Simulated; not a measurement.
Level of theory: DFT PBE, scalar-relativistic, plane waves, PAW. Settings: cutoff 420 eV, Γ-centred meshes spaced at most about 0.3 Å⁻¹, and about 0.25 Å⁻¹ or finer for metals (2π included), Gaussian smearing. No spin polarisation.

Each guess is relaxed in cell and atoms at zero pressure, on a coarse mesh first where it starts far from rest and then on a converged one. The steps can't lower the symmetry of the start, but it can rise. Energies are static (0 K, no zero-point motion).

Two unrelaxed guesses for Tl2Te:

A.

```xyz
3
Lattice="4.3308 0.0000 0.0000 -2.1654 3.7506 0.0000 0.0000 0.0000 7.8377" Properties=species:S:1:pos:R:3 pbc="T T T"
Tl    0.0000    0.0000    1.5595
Tl    0.0000    0.0000    6.2782
Te    0.0000    0.0000    3.9189
```

B.

```xyz
3
Lattice="5.8387 0.0000 0.0000 -2.9193 5.0564 0.0000 0.0000 0.0000 3.5720" Properties=species:S:1:pos:R:3 pbc="T T T"
Tl    0.0000    0.0000    1.7860
Tl    0.0000    3.3710    0.0000
Te    2.9194    1.6855    1.7860
```

Question: Where do they end, and which end is lower?

Answer: B ends lower, by 174 meV/atom. A: P6/mmm at 42.4 Å³/atom → P6/mmm at 32.8 Å³/atom; B: P-6m2 at 35.2 Å³/atom → P-6m2 at 32.7 Å³/atom. Counting Te atoms around Tl (those within 1.25 times the shortest such distance or 1.15 times the sum of covalent radii; the shortest distance is added where it is long for a bond; a slash parts the counts of unlike sites), the end of A has Tl 1 and the end of B has Tl 3 from 3.4 Å/6 from 3.8 Å. End of A. Conventional cell: a = 3.390 Å, c = 9.903 Å. Tl has 1 Te at 3.26 Å and 7 Tl at 3.38–3.39 Å; Te is surrounded by 2 Tl at 3.26 Å and 6 Te at 3.39 Å. End of B. Conventional cell: a = 5.873 Å, c = 3.289 Å. Tl on its first site is surrounded by 2 Tl at 3.29 Å, 3 Te at 3.39 Å and 6 Tl at 3.77 Å; Tl on its second site is surrounded by 2 Tl at 3.29 Å, 6 Tl at 3.77 Å and 6 Te at 3.77 Å; around Te lie 2 Te at 3.29 Å, 3 Tl at 3.39 Å and 6 Tl at 3.77 Å.

Ends held by symmetry can be saddle points. Neither end is the lowest form computed: that has space group C2/c (No. 15), is reached from a Materials Project cell and lies 183 meV/atom below the better end. These runs have no spin–orbit coupling, which can matter for Te and Tl. Some candidate types were left out of the draw beforehand, so a known form may be missing.
